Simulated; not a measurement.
## Mg$_{3}$As$_{2}$: levels and charges under dearer methods

A database entry relaxed whole under r2SCAN at zero pressure (Pn-3m, No. 224):

```
Mg As
1.0
     6.16446    0.00000    0.00000
     0.00000    6.16446    0.00000
     0.00000    0.00000    6.16446
Mg As
6 4
Direct
  0.00000 0.50000 0.50000
  0.00000 0.50000 0.00000
  0.50000 0.00000 0.50000
  0.00000 0.00000 0.50000
  0.50000 0.00000 0.00000
  0.50000 0.50000 0.00000
  0.25000 0.25000 0.25000
  0.25000 0.75000 0.75000
  0.75000 0.75000 0.25000
  0.75000 0.25000 0.75000
```

Its volume is 23.43 Å³ an atom, +3.2 % against the entry's 22.70, which is old or was flagged in a check.

Single points on this cell with plane-wave PAW DFT (r2SCAN 500 eV, hybrids 420 eV; fermi-dirac occupations of width 0.020 eV; no moments): r2SCAN on a 6×6×6 Γ-centred mesh; HSE06 on a 4×4×4 Γ-centred mesh; PBE0 on a 4×4×4 Γ-centred mesh.

**Question.** What does each level give for gap and charges?

**Answer.** The runs give:

```csv
level,"gap (eV), or kind",pressure (GPa),Bader charge of Mg (e),Bader charge of As (e)
r2SCAN,1.24,0.0,+1.60,-2.40
HSE06,1.43,0.1,+1.58,-2.36
PBE0,2.05,0.1,+1.58,-2.37
```

Under r2SCAN the gap is 1.24 eV, over mesh and band path. HSE06 moves it by +0.19 eV and PBE0 by +0.80 eV; PBE0 keeps its exact exchange at long range, which widens the gap over HSE06's by 0.62 eV on their common mesh.

Caveats: the relaxation kept the start's symmetry; HSE06 is read on its mesh and at the zone's corners, PBE0 on its mesh alone; hybrid pressures are good to a few tenths of a GPa; no spin-orbit coupling, which narrows gaps of heavier elements; pressure is positive in compression.

Time and hardware: 4 timed runs behind this (inputs of 10 atoms) took 27 s to 4.2 min of wall time each, on 4 threads of Arm Neoverse V1. Launch command: `dft run input.yaml --threads 4 --pin off --max-ram 10240MiB --backend cpu --events-out ev --progress --plain --runs-dir out`. The hosts were shared, so the times are rough. The program was a development build.
